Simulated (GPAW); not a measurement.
# Co (P-3m1) in GPAW: a series of runs

The runs below take Co through single point, with PBEsol.

Everything below comes from runs of GPAW 26.7.0. Logs are shortened: lines on timing, memory, paths and dates and some standing lists are left out, and cuts for length are marked. The log counts tension as positive stress, the text compression.

## 1. Starting point

The structure is trigonal, space group P-3m1 (No. 164). Conventional cell: a = 2.487 Å, b = 2.487 Å, c = 4.063 Å, α = 90.00°, β = 90.00°, γ = 120.00°. Co (site symmetry 3m) is surrounded by 12 Co at 2.42 to 2.55 Å.

## 2. Single point, PBEsol

The input, run.py:

```python
from ase import Atoms
from ase.dft.bandgap import bandgap
from ase.io import write
from ase.units import GPa
from gpaw import GPAW, PW, setup_paths

setup_paths.insert(0, '.')

atoms = Atoms(['Co', 'Co'],
              cell=[[2.4873648738, 0.0, 0.0],
                    [-1.2436824369, 2.1541211692, 0.0],
                    [0.0, 0.0, 4.0632895034]],
              scaled_positions=[[0.3333333333, 0.6666666667, 0.740139],
                                [0.6666666667, 0.3333333333, 0.259861]],
              pbc=True)

calc = GPAW(mode=PW(600),
            xc='PBEsol',
            kpts={'size': (12, 12, 7), 'gamma': True},
            occupations={'name': 'fermi-dirac', 'width': 0.05},
            nbands=21,
            convergence={'density': 1e-05, 'energy': 1e-05},
            maxiter=150,
            txt='gpaw.txt')
atoms.calc = calc
energy = atoms.get_potential_energy()
forces = atoms.get_forces()
stress = atoms.get_stress()
calc.write('gs.gpw')
write('result.traj', atoms)
print(f'Energy: {energy:.6f} eV')
print('Forces (eV/A):')
print(forces.round(4))
print('Stress (GPa):', (stress / GPa).round(3))
print('Fermi level:', round(calc.get_fermi_level(), 4), 'eV')
print(f'Gap: {bandgap(calc)[0]:.4f} eV, direct: {bandgap(calc, direct=True)[0]:.4f} eV')
```

Potentials or basis: PAW data sets generated in the run's folder for this functional, pw.

Started as:

```bash
gpaw-setup -f PBEsol Co
OMP_NUM_THREADS=1 python run.py
```

gpaw.txt:

```text
__  _  _
 | _ |_)|_||  |
 |__||  | ||/\| - 26.7.0

Input parameters:
  mode=PW(ecut=600.0),
  convergence={'density': 1e-05, 'energy': 1e-05},
  kpts=MonkhorstPack(size=(12, 12, 7), gamma=True),
  maxiter=150,
  nbands=21,
  occupations=Occupations(name='fermi-dirac', width=0.05),
  xc=XC(name='PBEsol')

Diagonalizing LCAO Hamiltonian
Converting LCAO to pw mode

        Co

          Co

Atoms  # Å, Bohr magnetons
|   | symbol |         x |        y |        z |    initial magnetic moments |
|---|--------|-----------|----------|----------|-----------------------------|
| 0 |     Co | -0.000000 | 1.436081 | 3.007399 | ( 0.0000,  0.0000,  0.0000) |
| 1 |     Co |  1.243682 | 0.718040 | 1.055890 | ( 0.0000,  0.0000,  0.0000) |

Unit cell  # Å
| periodic |         x |        y |        z |  lengths |     angles |
|----------|-----------|----------|----------|----------|------------|
|      yes |  2.487365 | 0.000000 | 0.000000 | 2.487365 |  90.000000 |
|      yes | -1.243682 | 2.154121 | 0.000000 | 2.487365 |  90.000000 |
|      yes |  0.000000 | 0.000000 | 4.063290 | 4.063290 | 120.000000 |

Number of symmetries: 12
Symmetry operations  # r_c * U_cc + t_c -> r_c
|    | kind |            matrix            |
|----|------|------------------------------|
|  0 |  σ   |  1, 1, 0,  0,-1, 0,  0, 0, 1 |
|  1 |  S6  |  1, 1, 0, -1, 0, 0,  0, 0,-1 |
|  2 |  E   |  1, 0, 0,  0, 1, 0,  0, 0, 1 |
|  3 |  C2  |  1, 0, 0, -1,-1, 0,  0, 0,-1 |
|  4 |  C2  |  0, 1, 0,  1, 0, 0,  0, 0,-1 |
|  5 |  C3  |  0, 1, 0, -1,-1, 0,  0, 0, 1 |
|  6 |  S6  |  0,-1, 0,  1, 1, 0,  0, 0,-1 |
|  7 |  σ   |  0,-1, 0, -1, 0, 0,  0, 0, 1 |
|  8 |  σ   | -1, 0, 0,  1, 1, 0,  0, 0, 1 |
|  9 |  i   | -1, 0, 0,  0,-1, 0,  0, 0,-1 |
| 10 |  C3  | -1,-1, 0,  1, 0, 0,  0, 0, 1 |
| 11 |  C2  | -1,-1, 0,  0, 1, 0,  0, 0,-1 |

BZ-sampling:
  Number of BZ points: 1008
  Number of IBZ points: 112

  Monkhorst-Pack size: [12, 12, 7]
  Monkhorst-Pack shift: [0.041666666666666664, 0.041666666666666664, 0.0]

K-points  # in reciprocal-cell coordinates
|     |                                coordinates |     weight |
|-----|--------------------------------------------|------------|
|   0 | ( -0.00000000,  -0.00000000,   0.00000000) | 0.00099206 |
|   1 | ( -0.00000000,  -0.00000000,   0.14285714) | 0.00198413 |
|   2 | ( -0.00000000,  -0.00000000,   0.28571429) | 0.00198413 |
|   3 | ( -0.00000000,  -0.00000000,   0.42857143) | 0.00198413 |
|   4 | (  0.08333333,  -0.00000000,  -0.42857143) | 0.00595238 |
|   5 | (  0.08333333,  -0.00000000,  -0.28571429) | 0.00595238 |
|   6 | (  0.08333333,  -0.00000000,  -0.14285714) | 0.00595238 |
|   7 | (  0.08333333,  -0.00000000,   0.00000000) | 0.00595238 |
|   8 | (  0.08333333,  -0.00000000,   0.14285714) | 0.00595238 |
|   9 | (  0.08333333,  -0.00000000,   0.28571429) | 0.00595238 |
| ... |                                            |            |
| 111 | (  0.50000000,   0.50000000,   0.42857143) | 0.00595238 |

Plane wave coefficients: 756
Cutoff: 600.0 eV

Spin-components: 1 (collinear spins)
Bands:           21
Projectors:      12
Spin-degeneracy: 2
Datatype:        complex128

Parallelization:
  kpt:    1
  domain: 1
  band:   1

Density:
  Valence electrons: 18.0
  Components: 1
  Grid points: [15 15 24]
  Charge: 0.0  # |e|

Potential:
  Grid points: [15 15 24]

species:
  Co:
    name:    Cobalt
    Z:       27.0
    valence: 9
    core:    18
    charge:  0.0  # [|e|]
    compensation charges:
      type: gauss
      rc: 0.32  # [Å]
      lmax: 2
    cutoffs:
      filter: 1.87  # [Å]
      core: 2.55  # [Å]
    projectors
    | kind |    occ | energy [eV] | rcut [Å] |
    |------|--------|-------------|----------|
    |   4s |  2.000 |      -5.488 |    1.005 |
    |   4p |  0.000 |      -1.248 |    1.058 |
    |   3d |  7.000 |      -8.230 |    1.005 |
    |    s |        |      21.723 |    1.005 |
    |    p |        |      25.963 |    1.058 |
    |    d |        |      18.981 |    1.005 |

    Using partial waves for Co as LCAO basis

Reference energy: -75737.720984  # eV

eigensolver:
  PPCG
  Converge bands: occupied
  niter=2

density mixing:
  MSR1-Mixer
  Pratt-step length: 0.05
  Maximum mixing coefficient: 0.75
  Old densities: 10
  SVD Regularization: 0.005
  Good broyden scale: 1.0
  Trust region scale: 1.0
  Backstep threshold: 4.0
  History deletion threshold: 6.0
  Fourier metric: weight=20.0, sigma=0.015

occupation numbers:
  Fermi-Dirac:
    width: 0.0500  # eV

poisson solver:
  ecut: 4800.0  # eV

xc functional:
  name: PBEsol with 2 nearest neighbor stencil

convergence criteria:
- Maximum integral of absolute [dens]ity change: 1e-05 electrons / valence electron
- Maximum [total energy] change in last 3 cyles: 1e-05 eV / valence electron
- Maximum integral of absolute [eigenst]ate change: 4e-08 eV^2 / valence electron
maximum number of iterations: 150

SCF iterations
|iter     | |      energy | eigst |  dens |
|---------|-|-------------|-------|-------|
|iter:   1| |  -17.488523 | +0.29 |       |
|iter:   2| |  -17.454846 | -2.12 | -1.45 |
|iter:   3| |  -17.403082 | -2.34 | -1.54 |
|iter:   4| |  -17.414621 | -3.34 | -2.05 |
|iter:   5| |  -17.428258 | -3.25 | -2.17 |
|iter:   6| |  -17.429216 | -4.37 | -2.79 |
|iter:   7| |  -17.429223 | -5.60 | -3.33 |
|iter:   8| |  -17.429229c| -6.21 | -3.70 |
|iter:   9| |  -17.429229c| -8.36c| -4.87 |
|iter:  10| |  -17.429229c| -8.32c| -5.20c|

Converged in 10 steps
Energy contributions relative to reference atoms: (reference = -75737.720984)

Energy contributions:
  Kinetic:           6.011690
  Coulomb:          -4.775497
  Zero:             -0.084016
  External:          0.000000
  Xc:              -18.557450
  Entropy:          -0.047911
  Spinorbit:         0.000000
  ----------------------------
  Free energy:     -17.453184
  Extrapolated:    -17.429229

dipole moment: (-0.000001, -0.000002, -0.000003)  # |e|*Ang

Fermi level: 10.345
Eigenvalues  # (at kpt = [-0.000, -0.000, 0.000])
| band index |      eig [eV] | occ [0-2] |
|------------|---------------|-----------|
|          0 |         1.358 |     2.000 |
|        ... |               |           |
|          2 |         8.465 |     2.000 |
|          3 |         8.550 |     2.000 |
|          4 |         8.550 |     2.000 |
|          5 |         8.850 |     2.000 |
|          6 |         8.850 |     2.000 |
|          7 |         9.338 |     2.000 |
|          8 |         9.338 |     2.000 |
|          9 |        10.078 |     1.990 |
|         10 |        10.449 |     0.221 |
|         11 |        10.449 |     0.221 |
|         12 |        16.943 |     0.000 |
|         13 |        32.489 |     0.000 |
|         14 |        35.136 |     0.000 |
|         15 |        35.136 |     0.000 |
|         16 |        35.525 |     0.000 |
|         17 |        35.798 |     0.000 |
|        ... |               |           |
|         20 |        40.770 |     0.000 |

No gap
No difference between direct/indirect transitions

Forces  # eV/Ang
|        x |       y |        z |
|----------|---------|----------|
| -0.00000 | 0.00000 |  0.57302 |  # Co   0
|  0.00000 | 0.00000 | -0.57302 |  # Co   1

Stress tensor  # eV/Ang^3
|        x |        y |        z |
|----------|----------|----------|
| 0.123494 | 0.000000 | 0.000000 |
| 0.000000 | 0.123494 | 0.000000 |
| 0.000000 | 0.000000 | 0.138323 |

# Writing to gs.gpw (mode='')
```

Wall time 55 s (1 thread of Arm Neoverse N1, shared host); peak memory 0.16 GiB.

What came out:

```
Free energy            : -17.4532 eV
Pressure               : -20.6 GPa
Largest force          : 0.573 eV/Å
Band gap on the k mesh : none (metal or under the smearing width)
```

Forces in eV/Å, atoms in the order of the input:
```
Co   0.000  0.000  0.573
Co   0.000  0.000 -0.573
```

Caveat: the run has no spin polarisation. Spin polarisation is off, so any magnetic state and its effect on volume and gap are missing.

## 3. Single point, PBEsol, collinear spin, ferromagnetic start

run.py: that of step 2 with these lines changed.

```diff
@@ -15,2 +15,3 @@
               pbc=True)
+atoms.set_initial_magnetic_moments([2.0, 2.0])
 
@@ -34,2 +35,3 @@
 print('Stress (GPa):', (stress / GPa).round(3))
+print('Moments:', calc.get_magnetic_moments().round(3))
 print('Fermi level:', round(calc.get_fermi_level(), 4), 'eV')
```

Potentials or basis: PAW data sets generated in the run's folder for this functional, pw.

Started as:

```bash
gpaw-setup -f PBEsol Co
OMP_NUM_THREADS=1 python run.py
```

Run time: 2 min. Hardware: 1 thread of Arm Neoverse N1, shared host; peak memory 0.2 GiB.

It converged, with:

- Free energy: -17.8913 eV
- Pressure: -9.0 GPa
- Largest force: 0.480 eV/Å
- Band gap on the k mesh: none (metal or under the smearing width)
- Net moment: 3.26 μB per cell
- Site moments: Co +1.70 μB

Forces on the atoms (eV/Å):
```
Co   0.000  0.000  0.480
Co   0.000  0.000 -0.480
```

Stress tensor (GPa, compression positive):
```
 -8.05   0.00   0.00
  0.00  -8.05   0.00
  0.00   0.00 -10.93
```

Levels at points of the mesh, in eV from the Fermi level:
Spin up:
```tsv
k point	band 7	band 8	band 9	band 10	band 11	band 12	band 13	band 14	band 15	band 16
(0.00, 0.00, 0.00)	-2.32	-1.90	-1.90	-0.82	-0.82	-0.36	6.06	22.16	24.53	24.53
(0.50, 0.50, 0.00)	-2.23	-0.67	-0.65	-0.49	1.24	3.25	9.31	10.28	12.43	13.79
```
Spin down:
| k point | band 5 | band 6 | band 7 | band 8 | band 9 | band 10 |
| --- | --- | --- | --- | --- | --- | --- |
| (0.00, 0.00, 0.00) | -0.97 | -0.65 | -0.65 | -0.32 | -0.10 | -0.10 |
| (0.50, 0.50, 0.00) | -1.10 | -1.08 | -0.66 | 1.22 | 1.31 | 1.39 |

## 4. Single point, PBEsol, collinear spin, antiferromagnetic start

run.py: that of step 3 with these lines changed.

```diff
@@ -15,3 +15,3 @@
               pbc=True)
-atoms.set_initial_magnetic_moments([2.0, 2.0])
+atoms.set_initial_magnetic_moments([2.0, -2.0])
```

Started as:

```bash
gpaw-setup -f PBEsol Co
OMP_NUM_THREADS=1 python run.py
```

Run time: 8.9 min. Hardware: 1 thread of Arm Neoverse N1, shared host; peak memory 0.2 GiB.

The run converged. Its results:

| Quantity | Value |
| --- | --- |
| Free energy | -17.4584 eV |
| Pressure | -16.2 GPa |
| Largest force | 0.576 eV/Å |
| Band gap on the k mesh | none (metal or under the smearing width) |
| Net moment | 0.00 μB per cell |
| Site moments | Co +0.90, -0.90 μB |

Forces in eV/Å, atoms in the order of the input:
```
Co   0.000  0.000  0.576
Co   0.000  0.000 -0.576
```

Stress tensor (GPa, compression positive):
```
-15.94   0.00   0.00
  0.00 -15.94   0.00
  0.00   0.00 -16.73
```

Levels at points of the mesh, in eV from the Fermi level:
Spin up:
```tsv
k point	band 6	band 7	band 8	band 9	band 10	band 11	band 12	band 13
(0.00, 0.00, 0.00)	-1.37	-1.37	-1.07	-1.07	-0.35	0.22	0.22	6.56
(0.50, 0.50, 0.00)	-1.81	-1.43	-0.19	0.36	0.85	1.78	3.76	9.52
```
Spin down:
```csv
k point,band 7,band 8,band 9,band 10,band 11,band 12
"(0.00, 0.00, 0.00)",-1.37,-1.07,-1.07,-0.35,0.22,0.22
"(0.50, 0.50, 0.00)",-1.43,-0.19,0.36,0.85,1.78,3.76
```

## 5. Single point, PBEsol, collinear spin, ferromagnetic start

run.py: that of step 4 with these lines changed.

```diff
@@ -15,3 +15,3 @@
               pbc=True)
-atoms.set_initial_magnetic_moments([2.0, -2.0])
+atoms.set_initial_magnetic_moments([3.5, 3.5])
```

Started as:

```bash
gpaw-setup -f PBEsol Co
OMP_NUM_THREADS=1 python run.py
```

Wall time 2 min (1 thread of Arm Neoverse N1, shared host); peak memory 0.2 GiB.

It converged, with:

- Free energy: -17.8913 eV
- Pressure: -9.0 GPa
- Largest force: 0.480 eV/Å
- Band gap on the k mesh: none (metal or under the smearing width)
- Net moment: 3.26 μB per cell
- Site moments: Co +1.70 μB

Forces on the atoms (eV/Å):
```
Co   0.000  0.000  0.480
Co   0.000  0.000 -0.480
```

Stress tensor (GPa, compression positive):
```
 -8.05   0.00   0.00
  0.00  -8.05   0.00
  0.00   0.00 -10.93
```

Levels at points of the mesh, in eV from the Fermi level:
Spin up:
```
           k point  band 9  band 10  band 11  band 12  band 13  band 14
(0.00, 0.00, 0.00)   -1.90    -0.82    -0.82    -0.36     6.06    22.16
(0.50, 0.50, 0.00)   -0.65    -0.49     1.24     3.25     9.31    10.28
```
Spin down:
```
           k point  band 4  band 5  band 6  band 7  band 8  band 9  band 10  band 11
(0.00, 0.00, 0.00)   -0.97   -0.97   -0.65   -0.65   -0.32   -0.10    -0.10     1.07
(0.50, 0.50, 0.00)   -1.89   -1.10   -1.08   -0.66    1.22    1.31     1.39     2.54
```

## 6. Single point, PBEsol, collinear spin, antiferromagnetic start

run.py: that of step 5 with these lines changed.

```diff
@@ -15,3 +15,3 @@
               pbc=True)
-atoms.set_initial_magnetic_moments([3.5, 3.5])
+atoms.set_initial_magnetic_moments([3.5, -3.5])
```

Potentials or basis: PAW data sets generated in the run's folder for this functional, pw.

Started as:

```bash
gpaw-setup -f PBEsol Co
OMP_NUM_THREADS=1 python run.py
```

gpaw.txt:

```text
__  _  _
 | _ |_)|_||  |
 |__||  | ||/\| - 26.7.0

Input parameters:
  mode=PW(ecut=600.0),
  convergence={'density': 1e-05, 'energy': 1e-05},
  kpts=MonkhorstPack(size=(12, 12, 7), gamma=True),
  maxiter=150,
  nbands=21,
  occupations=Occupations(name='fermi-dirac', width=0.05),
  xc=XC(name='PBEsol')

Diagonalizing LCAO Hamiltonian
Converting LCAO to pw mode

        Co

          Co

Atoms  # Å, Bohr magnetons
|   | symbol |         x |        y |        z |    initial magnetic moments |
|---|--------|-----------|----------|----------|-----------------------------|
| 0 |     Co | -0.000000 | 1.436081 | 3.007399 | ( 0.0000,  0.0000,  3.5000) |
| 1 |     Co |  1.243682 | 0.718040 | 1.055890 | ( 0.0000,  0.0000, -3.5000) |

Unit cell  # Å
| periodic |         x |        y |        z |  lengths |     angles |
|----------|-----------|----------|----------|----------|------------|
|      yes |  2.487365 | 0.000000 | 0.000000 | 2.487365 |  90.000000 |
|      yes | -1.243682 | 2.154121 | 0.000000 | 2.487365 |  90.000000 |
|      yes |  0.000000 | 0.000000 | 4.063290 | 4.063290 | 120.000000 |

Number of symmetries: 6
Symmetry operations  # r_c * U_cc + t_c -> r_c
|   | kind |            matrix            |
|---|------|------------------------------|
| 0 |  σ   |  1, 1, 0,  0,-1, 0,  0, 0, 1 |
| 1 |  E   |  1, 0, 0,  0, 1, 0,  0, 0, 1 |
| 2 |  C3  |  0, 1, 0, -1,-1, 0,  0, 0, 1 |
| 3 |  σ   |  0,-1, 0, -1, 0, 0,  0, 0, 1 |
| 4 |  σ   | -1, 0, 0,  1, 1, 0,  0, 0, 1 |
| 5 |  C3  | -1,-1, 0,  1, 0, 0,  0, 0, 1 |

BZ-sampling:
  Number of BZ points: 1008
  Number of IBZ points: 112
[... 129 lines left out ...]
|iter:  23| |  -17.436098c| -7.71c| -4.55 |  +0.0002|
|iter:  24| |  -17.436098c| -8.20c| -5.21c|  -0.0000|

Converged in 24 steps
Energy contributions relative to reference atoms: (reference = -75737.720984)

Energy contributions:
  Kinetic:           9.129182
  Coulomb:          -7.277308
  Zero:             -0.088841
  External:          0.000000
  Xc:              -19.176793
  Entropy:          -0.044676
  Spinorbit:         0.000000
  ----------------------------
  Free energy:     -17.458436
  Extrapolated:    -17.436098

dipole moment: (-0.000001, -0.000002, -0.000003)  # |e|*Ang

Total magnetic moment: (0.000000, 0.000000, -0.000004)

Local magnetic moments
|        x |        y |         z |
|----------|----------|-----------|
| 0.000000 | 0.000000 |  0.896289 |  # Co   0
| 0.000000 | 0.000000 | -0.896294 |  # Co   1

Fermi level: 10.415
Eigenvalues  # (at kpt = [-0.000, -0.000, 0.000])
| band index |      eig [eV] | occ [0-1] |      eig [eV] | occ [0-1] |
|------------|---------------|-----------|---------------|-----------|
|          0 |         1.360 |     1.000 |         1.360 |     1.000 |
|        ... |               |           |               |           |
|          2 |         8.293 |     1.000 |         8.293 |     1.000 |
|          3 |         8.293 |     1.000 |         8.293 |     1.000 |
|          4 |         8.491 |     1.000 |         8.491 |     1.000 |
|          5 |         9.046 |     1.000 |         9.046 |     1.000 |
|          6 |         9.046 |     1.000 |         9.046 |     1.000 |
|          7 |         9.341 |     1.000 |         9.341 |     1.000 |
[... 8 lines left out ...]
|         16 |        35.529 |     0.000 |        35.529 |     0.000 |
|         17 |        35.800 |     0.000 |        35.800 |     0.000 |
|        ... |               |           |               |           |
|         20 |        40.781 |     0.000 |        40.781 |     0.000 |

No gap
No difference between direct/indirect transitions

Forces  # eV/Ang
|        x |       y |        z |
|----------|---------|----------|
| -0.00000 | 0.00000 |  0.57592 |  # Co   0
|  0.00000 | 0.00000 | -0.57590 |  # Co   1

Stress tensor  # eV/Ang^3
|        x |         y |        z |
|----------|-----------|----------|
| 0.099474 | -0.000000 | 0.000000 |
| 0.000000 |  0.099474 | 0.000000 |
| 0.000000 |  0.000000 | 0.104448 |

# Writing to gs.gpw (mode='')
```

It took 3.7 min on 1 thread of Arm Neoverse N1, shared host; peak memory 0.2 GiB.

Results:

| Property | Result |
| --- | --- |
| Free energy | -17.4584 eV |
| Pressure | -16.2 GPa |
| Largest force | 0.576 eV/Å |
| Band gap on the k mesh | none (metal or under the smearing width) |
| Net moment | 0.00 μB per cell |
| Site moments | Co +0.90, -0.90 μB |

Forces in eV/Å, atoms in the order of the input:
```
Co   0.000  0.000  0.576
Co   0.000  0.000 -0.576
```

## 7. Summary

```csv
spin,gap on the mesh (eV),pressure (GPa),moment (μB),largest force (eV/Å)
off,none,-20.6,-,0.57
"collinear, ferromagnetic start",none,-9.0,3.26,0.48
"collinear, antiferromagnetic start",none,-16.2,0.00,0.58
```

Alike in all rows: task single point; level PBEsol; potentials or basis PAW data sets generated in the run's folder for this functional, pw; cell as given; k mesh 12 × 12 × 7; cutoff (eV) 600; smearing fermi-dirac 0.05 eV.

Every run on the cell as given and a fine mesh finds a metal.

Total energies depend on the potentials used, so only differences within one code and one set of settings carry meaning.
